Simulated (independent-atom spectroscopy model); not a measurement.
## Ion backscattering of PrNi₂

Material: PrNi₂, density 8.93 g/cm³ (from a cell in the Crystallography Open Database). Calculated for a thin film: kinematic factor at the mean atomic weight, Rutherford cross section in the laboratory frame with L'Ecuyer screening, area = atoms × cross section. Energy loss, isotope splitting and nuclear resonances are left out, resolution is ideal, and atoms about as light as the ion give no peak.

Conditions: 2 MeV ⁴He ions, scattering angle 170°.

```csv
energy (keV),assignment,relative intensity,kinematic factor,cross section (b/sr)
1525,Ni,45.0,0.7625,1.02
1787,Pr,100.0,0.8933,4.52
```
